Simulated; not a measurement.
**Calculated 23Na nuclear quadrupole resonance for NaCaAsO4**

Cell: a refined structure from the COD, taken as it stands.

Space group Pnma (No. 62); a = 11.4860, b = 6.6615, c = 5.2406 Å.

| site | Wyckoff | site symmetry | x | y | z |
| --- | --- | --- | --- | --- | --- |
| Na | 4b | -1 | 0.5000 | 0.5000 | 0.0000 |
| Ca | 4c | .m. | 0.2806 | 0.2500 | 0.4934 |
| As | 4c | .m. | 0.5980 | 0.2500 | 0.5687 |
| O13 | 4c | .m. | 0.4611 | 0.2500 | 0.6849 |
| O17 | 4c | .m. | 0.6038 | 0.2500 | 0.2482 |
| O21 | 8d | 1 | 0.6677 | 0.0513 | 0.7038 |

One atom of each set is listed.

Method: Kohn–Sham DFT, PBE, plane waves and PAW, scalar-relativistic, 420 eV cutoff, Γ-centred 2×3×4 k-points, Fermi–Dirac smearing 0.02 eV.

23Na: I = 3/2, Q = 104.0 mb (year-2017 value). Static lattice, zero field.

**Question.** Predict the zero-field 23Na lines of each site.

**Answer.** For I = 3/2 there is one line, ν = (|C_Q|/2)(1 + η²/3)^½.

| site | atoms | V_zz (10²¹ V/m²) | C_Q (MHz) | η | line frequencies (MHz) |
| --- | --- | --- | --- | --- | --- |
| Na | 4 | 1.05 | 2.64 | 0.60 | 1.40 |

The largest force is 0.8 eV/Å, so the atoms aren't at the calculated equilibrium and relaxing them would move these values.

Run time: the run behind this (28 atoms in its input) took 71 s on one thread of Intel Xeon Platinum 8488C (Sapphire Rapids). Command: `dft run input.yaml --threads 1 --pin off --max-ram 3072MiB --backend cpu --events-out ev --progress --plain --runs-dir out`. The host was shared, so the time is rough. The program was a development build.
